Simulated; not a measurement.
TlBr (Cmcm)

Theory: DFT PBE+D3(BJ), scalar-relativistic, plane waves, PAW.

Cutoff 420 eV; k points 8×8×6 on the computed 4-atom cell (Γ-centred); Gaussian smearing, width 0.02 eV; no spin polarisation.

The structure is relaxed at this level of theory with its symmetry kept. This form isn't the usual stable structure of the compound.

```xyz
4
Lattice="2.1831 -6.1930 0.0000 2.1831 6.1930 0.0000 0.0000 0.0000 4.9890" Properties=species:S:1:pos:R:3 pbc="T T T"
Tl    2.1831    1.3910    3.7418
Tl    2.1831   -1.3910    1.2473
Br    2.1831   -4.5283    1.2473
Br    2.1831    4.5283    3.7418
```

```json
{"Space group": "Cmcm (No. 63)", "Volume per atom": "227.6 bohr³", "Kohn–Sham band gap": "2.06 eV", "Löwdin character of the top 1 eV of the valence band": "Br 4p 71 %, Tl 6s 23 %", "Löwdin character of the lowest 1 eV of the conduction band": "Tl 6p 77 %, Br 4s 10 %", "Bader charges (e)": "Tl (2 in the cell) 0.63, Br (2 in the cell) -0.63"}
```

Spin-orbit coupling is left out, which matters for the bands of heavy elements.

Run time: the PBE+D3(BJ) single point behind this (4 atoms in its input) took 78 s (wall time) on one thread (processor not recorded). The program was a development build.
